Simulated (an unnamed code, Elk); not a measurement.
## S L2,3-edge absorption of CdS

```yaml
crystal:
  lattice:
    - [0.00000, 2.94295, 2.94295]
    - [2.94295, 0.00000, 2.94295]
    - [2.94295, 2.94295, 0.00000]
  atoms:
    - { symbol: Cd, position: [0.00000, 0.00000, 0.00000] }
    - { symbol: S, position: [0.75000, 0.75000, 0.75000] }
```

Atom numbers follow the list: Cd1, S2.

Structure from Materials Project entry mp-2469 (possibly hypothetical), not relaxed further.

Level of theory: DFT, PBE, all-electron APW+lo, Dirac cores, scalar-relativistic bands with second-variational spin-orbit coupling in Elk 11.2.3 with local patches.

The runs use a Γ-centred 7×7×7 k mesh, Fermi–Dirac smearing of 0.272 eV, R·Kmax = 8 on the mean sphere radius, lmax = 10, no spin polarisation; Elk's stock basis has no local orbital for empty d or f shells, so empty levels can lie too high; the unnamed code's LAPW agrees with Elk's plain run of this crystal within 0.15 eV in the gap (where the two part, Elk's levels and gaps are left out); second-variational spin–orbit splittings of p shells run somewhat low.

The S 2p shell is put among the bands by a local orbital, and Im ε is summed over dipole transitions between independent particles: no core hole and no many-body shifts, Lorentzian width 0.27 eV, then smoothed by a Gaussian of σ = 0.45 eV. The mean is that of the xx, yy and zz components. Energies count from the threshold (the core level to the lowest empty state), 150 eV on the Kohn–Sham scale; measured edges lie higher. Transitions from the deeper spin–orbit partner start 1.3 eV higher, and overlap the range shown. Heights depend on the basis. Peak positions grow less certain, by 1 to 2 eV, past some 12 eV over an onset, and fine ripples come from the finite k mesh.

(1) Where do the distinct peaks (prominence of 5 units or more within the range shown) of the orientation-averaged spectrum lie (height, with the largest as 100)?

(2) Tabulate the spectrum, scaled to 100 at the maximum of the mean.

## Answers

(1) 6.2 eV (54), 13.1 eV (100).

(2) 
```tsv
E − threshold (eV)	mean
-1.4	3
-0.7	3
0.0	4
0.8	8
1.5	15
2.2	28
2.9	40
3.6	44
4.3	41
5.0	41
5.7	50
6.4	54
7.2	51
7.9	45
8.6	42
9.3	44
10.0	45
10.7	57
11.4	74
12.1	80
12.8	98
13.6	93
14.3	83
15.0	69
15.7	64
16.4	67
17.1	65
17.8	56
```

Wall-clock times with 2 atoms in the input: unnamed code, 16 s, on one thread of Arm Neoverse N1 (where recorded). Some hosts were shared, so the times are rough. The unnamed code was a development build.
